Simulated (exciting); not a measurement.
# TiAu (Pm-3m) in exciting: a series of runs

Aim: see how the results for TiAu move with the level of theory and the settings. Levels: RPBE, LDA. Tasks: single point.

All numbers are computed with exciting sodium; they aren't measurements. Logs are shortened: lines on timing, memory, paths and dates and some standing lists are left out, and cuts for length are marked.

## (1) The structure

Symmetry: Pm-3m, No. 221, cubic system. The conventional cell has a = 3.254 Å, b = 3.254 Å, c = 3.254 Å, α = 90.00°, β = 90.00°, γ = 90.00°. Au (site symmetry m-3m) is surrounded by 8 Ti at 2.82 Å. Around Ti (site symmetry m-3m) lie 8 Au at 2.82 Å.

Measurements of this composition are mostly on another form, of space group No. 51.

## (2) Single point, RPBE

File input.xml:

```xml
<input>
  <title>TiAu</title>
  <structure speciespath="./" tshift="false">
    <crystal scale="1">
      <basevect>6.149168809532 0.000000000000 0.000000000000</basevect>
      <basevect>0.000000000000 6.149168809532 0.000000000000</basevect>
      <basevect>0.000000000000 0.000000000000 6.149168809532</basevect>
    </crystal>
    <species speciesfile="Au.xml" rmt="2.3">
      <atom coord="0.000000000000 0.000000000000 0.000000000000"/>
    </species>
    <species speciesfile="Ti.xml" rmt="2">
      <atom coord="0.500000000000 0.500000000000 0.500000000000"/>
    </species>
  </structure>
  <groundstate do="fromscratch" ngridk="8 8 8" rgkmax="9" gmaxvr="14" lmaxapw="10" lmaxmat="10" lmaxvr="8" stype="Gaussian" swidth="0.00367493" nempty="18" ValenceRelativity="iora*" epsengy="1e-05" epspot="1e-05" maxscl="60" tforce="true" outputlevel="high">
    <libxc exchange="XC_GGA_X_RPBE" correlation="XC_GGA_C_PBE"/>
  </groundstate>
  <properties>
    <chargedensityplot>
      <plot3d>
        <box grid="17 17 17">
          <origin coord="0 0 0"/>
          <point coord="1 0 0"/>
          <point coord="0 1 0"/>
          <point coord="0 0 1"/>
        </box>
      </plot3d>
    </chargedensityplot>
    <elfplot>
      <plot3d>
        <box grid="17 17 17">
          <origin coord="0 0 0"/>
          <point coord="1 0 0"/>
          <point coord="0 1 0"/>
          <point coord="0 0 1"/>
        </box>
      </plot3d>
    </elfplot>
    <exccplot>
      <plot3d>
        <box grid="17 17 17">
          <origin coord="0 0 0"/>
          <point coord="1 0 0"/>
          <point coord="0 1 0"/>
          <point coord="0 0 1"/>
        </box>
      </plot3d>
    </exccplot>
  </properties>
</input>
```

Potentials or basis: all-electron LAPW+lo, shipped species files, valence relativity iora*.

Launch:

```bash
$ OMP_NUM_THREADS=1 exciting_smp
```

INFO.OUT:

```text
================================================================================
EXCITING SODIUM started
[... 10 lines left out ...]

 Lattice vectors (cartesian) :
      6.1491688095      0.0000000000      0.0000000000
      0.0000000000      6.1491688095      0.0000000000
      0.0000000000      0.0000000000      6.1491688095

 Reciprocal lattice vectors (cartesian) :
      1.0217942460      0.0000000000      0.0000000000
      0.0000000000      1.0217942460      0.0000000000
      0.0000000000      0.0000000000      1.0217942460

 Unit cell volume                           :     232.5140746417
 Brillouin zone volume                      :       1.0668180575

 Species :    1 (Au)
     parameters loaded from                 :    Au.xml
     name                                   :    gold
     nuclear charge                         :     -79.00000000
     electronic charge                      :      79.00000000
     atomic mass                            :  359048.05590000
     muffin-tin radius                      :       2.30000000
     # of radial points in muffin-tin       :     450

     atomic positions (lattice) :
       1 :   0.00000000  0.00000000  0.00000000

 Species :    2 (Ti)
     parameters loaded from                 :    Ti.xml
     name                                   :    titanium
     nuclear charge                         :     -22.00000000
     electronic charge                      :      22.00000000
     atomic mass                            :   87256.20311000
     muffin-tin radius                      :       2.00000000
     # of radial points in muffin-tin       :     350

     atomic positions (lattice) :
       1 :   0.50000000  0.50000000  0.50000000

 Total number of atoms per unit cell        :       2

 Spin treatment                             :    spin-unpolarised

 Number of Bravais lattice symmetries       :      48
 Number of crystal symmetries               :      48

 k-point grid                               :       8    8    8
 Total number of k-points                   :      35
 k-point set is reduced with crystal symmetries

 R^MT_min * |G+k|_max (rgkmax)              :       9.00000000
 Species with R^MT_min                      :       2 (Ti)
 Maximum |G+k| for APW functions            :       4.50000000
 Maximum |G| for potential and density      :      14.00000000
 Polynomial order for pseudochg. density    :       9

 G-vector grid sizes                        :      30    30    30
 Total number of G-vectors                  :   10827

 Maximum angular momentum used for
     APW functions                          :      10
     computing H and O matrix elements      :      10
     potential and density                  :       8
     inner part of muffin-tin               :       2

 Total nuclear charge                       :    -101.00000000
 Total electronic charge                    :     101.00000000
 Total core charge                          :      58.00000000
 Total valence charge                       :      43.00000000

 Effective Wigner radius, r_s               :       0.81911791

 Number of empty states                     :      18
 Total number of valence states             :      40

 Maximum Hamiltonian size                   :     407
 Maximum number of plane-waves              :     368
 Total number of local-orbitals             :      39

 Exchange-correlation type                  :     100
     libxc; exchange: Hammer, Hansen, and Norskov; correlation: Perdew, Burke & Ernzerhof (see libxc for references)

 Smearing scheme                            :    Gaussian
 Smearing width                             :       0.00367493

 Using multisecant Broyden potential mixing
[... 6 lines left out ...]
* Groundstate module started                                                   *
********************************************************************************
 Output level for this task is set to high

++++++++++++++++++++++++++++++++++++++++++++++++++++++++++++++++++++++++++++++++
[... 5 lines left out ...]
+ SCF iteration number :    1                                                  +
++++++++++++++++++++++++++++++++++++++++++++++++++++++++++++++++++++++++++++++++
 Total energy                               :    -19865.96601701
 _______________________________________________________________
 Fermi energy                               :         0.41540242
 Kinetic energy                             :     22776.93058646
 Coulomb energy                             :    -42235.11399594
 Exchange energy                            :      -401.95977974
 Correlation energy                         :        -5.82282780
 Sum of eigenvalues                         :    -12198.86588938
 Effective potential energy                 :    -34975.79647584
 Coulomb potential energy                   :    -34443.47546391
 xc potential energy                        :      -532.32101192
 Hartree energy                             :      6273.63058775
 Electron-nuclear energy                    :    -46990.73663941
 Nuclear-nuclear energy                     :     -1518.00794427
 Madelung energy                            :    -25013.37626398
 Core-electron kinetic energy               :         0.00000000
[... 340 lines left out ...]
 Electron charges :
     core                                   :        58.00000000
     core leakage                           :         0.00142879
     valence                                :        43.00000000
     interstitial                           :         4.72519376
     charge in muffin-tin spheres :
                  atom     1    Au          :        76.83097915
                  atom     2    Ti          :        19.44382709
     total charge in muffin-tins            :        96.27480624
     total charge                           :       101.00000000

 RMS change in effective potential (target) :  0.401404E-03  ( 0.100000E-04)
 Absolute change in total energy   (target) :  0.662039      ( 0.100000E-04)
 Charge distance                   (target) :  0.960073E-04  ( 0.100000E-04)
 Abs. change in max-nonIBS-force   (target) :   0.00000      ( 0.500000E-04)

++++++++++++++++++++++++++++++++++++++++++++++++++++++++++++++++++++++++++++++++
[... 7 further cycles ...]
+ SCF iteration number :   18                                                  +
++++++++++++++++++++++++++++++++++++++++++++++++++++++++++++++++++++++++++++++++
 Total energy                               :    -19902.40587729
 _______________________________________________________________
 Fermi energy                               :         0.40829707
 Kinetic energy                             :     22750.89505583
 Coulomb energy                             :    -42244.91247171
 Exchange energy                            :      -402.56183780
 Correlation energy                         :        -5.82662361
 Sum of eigenvalues                         :    -12206.97577655
 Effective potential energy                 :    -34957.87083238
 Coulomb potential energy                   :    -34424.75139333
 xc potential energy                        :      -533.11943905
 Hartree energy                             :      6302.15313411
 Electron-nuclear energy                    :    -47029.05766154
 Nuclear-nuclear energy                     :     -1518.00794427
 Madelung energy                            :    -25032.53677504
 Core-electron kinetic energy               :         0.00000000
[... 345 lines left out ...]
 Electron charges :
     core                                   :        58.00000000
     core leakage                           :         0.00142836
     valence                                :        43.00000000
     interstitial                           :         4.72519215
     charge in muffin-tin spheres :
                  atom     1    Au          :        76.83020764
                  atom     2    Ti          :        19.44460021
     total charge in muffin-tins            :        96.27480785
     total charge                           :       101.00000000

 RMS change in effective potential (target) :  0.744938E-08  ( 0.100000E-04)
 Absolute change in total energy   (target) :  0.196945E-05  ( 0.100000E-04)
 Charge distance                   (target) :  0.121556E-08  ( 0.100000E-04)
 Abs. change in max-nonIBS-force   (target) :   0.00000      ( 0.500000E-04)

++++++++++++++++++++++++++++++++++++++++++++++++++++++++++++++++++++++++++++++++
| Convergency criteria checked for the last 2 iterations                       +
| Convergence targets achieved. Performing final SCF iteration                 +
++++++++++++++++++++++++++++++++++++++++++++++++++++++++++++++++++++++++++++++++
 Total energy                               :    -19902.43823266
 _______________________________________________________________
 Fermi energy                               :         0.40829723
 Kinetic energy                             :     22750.88755745
 Coulomb energy                             :    -42244.93644019
 Exchange energy                            :      -402.56272068
 Correlation energy                         :        -5.82662923
 Sum of eigenvalues                         :    -12206.97824606
 Effective potential energy                 :    -34957.86580351
 Coulomb potential energy                   :    -34424.74518230
 xc potential energy                        :      -533.12062121
 Hartree energy                             :      6302.18331362
 Electron-nuclear energy                    :    -47029.11180954
 Nuclear-nuclear energy                     :     -1518.00794427
 Madelung energy                            :    -25032.56384904
 Core-electron kinetic energy               :         0.00000000

 DOS at Fermi energy (states/Ha/cell)       :       118.98491946

 Electron charges :
     core                                   :        58.00000000
     core leakage                           :         0.00142836
     valence                                :        43.00000000
     interstitial                           :         4.72519217
     charge in muffin-tin spheres :
                  atom     1    Au          :        76.83020764
                  atom     2    Ti          :        19.44460019
     total charge in muffin-tins            :        96.27480783
     total charge                           :       101.00000000

++++++++++++++++++++++++++++++++++++++++++++++++++++++++++++++++++++++++++++++++
+ Self-consistent loop stopped                                                 +
++++++++++++++++++++++++++++++++++++++++++++++++++++++++++++++++++++++++++++++++
 STATE.OUT is written

--------------------------------------------------------------------------------
- Writing atomic positions and forces                                          -
--------------------------------------------------------------------------------

 Atomic positions (lattice) :
 atom     1  Au  :     0.00000000    0.00000000    0.00000000
 atom     2  Ti  :     0.50000000    0.50000000    0.50000000

 Total atomic forces including IBS (cartesian) :
 atom     1  Au  :    -0.00000000    0.00000000   -0.00000000
 atom     2  Ti  :     0.00000000    0.00000000    0.00000000

 Atomic force components including IBS (cartesian) :
 atom     1  Au  :    -0.00000000    0.00000000   -0.00000000   HF force
                 :     0.00000000    0.00000000    0.00000000   core correction
                 :     0.00000000    0.00000000   -0.00000000   IBS correction
 atom     2  Ti  :     0.00000000   -0.00000000    0.00000000   HF force
                 :    -0.00000000    0.00000000    0.00000000   core correction
                 :    -0.00000000   -0.00000000    0.00000000   IBS correction

********************************************************************************
* Groundstate module stopped                                                   *
********************************************************************************

================================================================================
| EXCITING SODIUM stopped                                                      =
================================================================================
```

Run time: 3.7 min. Hardware: 1 thread of Arm Neoverse V2, shared host; peak memory 0.13 GiB.

Results:

| Quantity | Value |
| --- | --- |
| Free energy | -541572.9558 eV |
| Band gap on the k mesh | none (metal or under the smearing width) |
| All electrons inside the program's atomic spheres | Au 76.83; Ti 19.44 (radii Au 2.3, Ti 2.0 bohr) |
| Density of states at the Fermi level | 4.37 states/eV per cell |

Caveat: the log's total energy holds no entropy term; the free energy is that total less TS from the occupations; the basis of Au and Ba changes in steps between geometries, so energy differences can be off by several meV.

## (3) Single point, LDA

File input.xml:

```xml
<input>
  <title>TiAu</title>
  <structure speciespath="./" tshift="false">
    <crystal scale="1">
      <basevect>6.149168809532 0.000000000000 0.000000000000</basevect>
      <basevect>0.000000000000 6.149168809532 0.000000000000</basevect>
      <basevect>0.000000000000 0.000000000000 6.149168809532</basevect>
    </crystal>
    <species speciesfile="Au.xml" rmt="2.3">
      <atom coord="0.000000000000 0.000000000000 0.000000000000"/>
    </species>
    <species speciesfile="Ti.xml" rmt="2">
      <atom coord="0.500000000000 0.500000000000 0.500000000000"/>
    </species>
  </structure>
  <groundstate do="fromscratch" ngridk="8 8 8" rgkmax="9" gmaxvr="14" lmaxapw="10" lmaxmat="10" lmaxvr="8" xctype="LDA_PW" stype="Gaussian" swidth="0.00183747" nempty="18" ValenceRelativity="iora*" epsengy="1e-05" epspot="1e-05" maxscl="60" tforce="true" outputlevel="normal"/>
</input>
```

Potentials or basis: all-electron LAPW+lo, shipped species files, valence relativity iora*.

Launch:

```bash
$ OMP_NUM_THREADS=1 exciting_smp
```

INFO.OUT:

```text
================================================================================
EXCITING SODIUM started
[... 10 lines left out ...]

 Lattice vectors (cartesian) :
      6.1491688095      0.0000000000      0.0000000000
      0.0000000000      6.1491688095      0.0000000000
      0.0000000000      0.0000000000      6.1491688095

 Reciprocal lattice vectors (cartesian) :
      1.0217942460      0.0000000000      0.0000000000
      0.0000000000      1.0217942460      0.0000000000
      0.0000000000      0.0000000000      1.0217942460

 Unit cell volume                           :     232.5140746417
 Brillouin zone volume                      :       1.0668180575

 Species :    1 (Au)
     parameters loaded from                 :    Au.xml
     name                                   :    gold
     nuclear charge                         :     -79.00000000
     electronic charge                      :      79.00000000
     atomic mass                            :  359048.05590000
     muffin-tin radius                      :       2.30000000
     # of radial points in muffin-tin       :     450

     atomic positions (lattice) :
       1 :   0.00000000  0.00000000  0.00000000

 Species :    2 (Ti)
[... 709 lines left out ...]
 Fermi energy                               :         0.39198331
 Kinetic energy                             :     22728.74154644
 Coulomb energy                             :    -42222.95751876
 Exchange energy                            :      -385.13267442
 Correlation energy                         :       -10.08244944

 DOS at Fermi energy (states/Ha/cell)       :       143.23768559

 Electron charges :
     core                                   :        58.00000000
     core leakage                           :         0.00142355
     valence                                :        43.00000000
     interstitial                           :         4.72754842
     charge in muffin-tin spheres :
                  atom     1    Au          :        76.82233123
                  atom     2    Ti          :        19.45012035
     total charge in muffin-tins            :        96.27245158
     total charge                           :       101.00000000

++++++++++++++++++++++++++++++++++++++++++++++++++++++++++++++++++++++++++++++++
+ Self-consistent loop stopped                                                 +
++++++++++++++++++++++++++++++++++++++++++++++++++++++++++++++++++++++++++++++++
 STATE.OUT is written

--------------------------------------------------------------------------------
- Writing atomic positions and forces                                          -
--------------------------------------------------------------------------------

 Atomic positions (lattice) :
 atom     1  Au  :     0.00000000    0.00000000    0.00000000
 atom     2  Ti  :     0.50000000    0.50000000    0.50000000

 Total atomic forces including IBS (cartesian) :
 atom     1  Au  :    -0.00000000   -0.00000000   -0.00000000
 atom     2  Ti  :     0.00000000    0.00000000    0.00000000

 Atomic force components including IBS (cartesian) :
 atom     1  Au  :    -0.00000000   -0.00000000    0.00000000   HF force
                 :    -0.00000000    0.00000000   -0.00000000   core correction
                 :    -0.00000000    0.00000000   -0.00000000   IBS correction
 atom     2  Ti  :     0.00000000    0.00000000   -0.00000000   HF force
                 :     0.00000000   -0.00000000    0.00000000   core correction
                 :     0.00000000   -0.00000000    0.00000000   IBS correction

********************************************************************************
[... 7 lines left out ...]
| EXCITING SODIUM stopped                                                      =
================================================================================
```

WARNINGS.OUT:

```text
Inversion symmetry is present. Consider using input%groundstate%solver%type = "inversionsymmetry"
```

Run time: 2.7 min. Hardware: 1 thread of Arm Neoverse V2, shared host; peak memory 0.13 GiB.

Results:

```
Free energy                                       : -541218.9984 eV
Band gap on the k mesh                            : none (metal or under the smearing width)
All electrons inside the program's atomic spheres : Au 76.82; Ti 19.45 (radii Au 2.3, Ti 2.0 bohr)
```

Caveat: the log's total energy holds no entropy term; the free energy is that total less TS from the occupations; the basis of Au and Ba changes in steps between geometries, so energy differences can be off by several meV. Spin-orbit coupling is left out, which matters for the levels of Au.
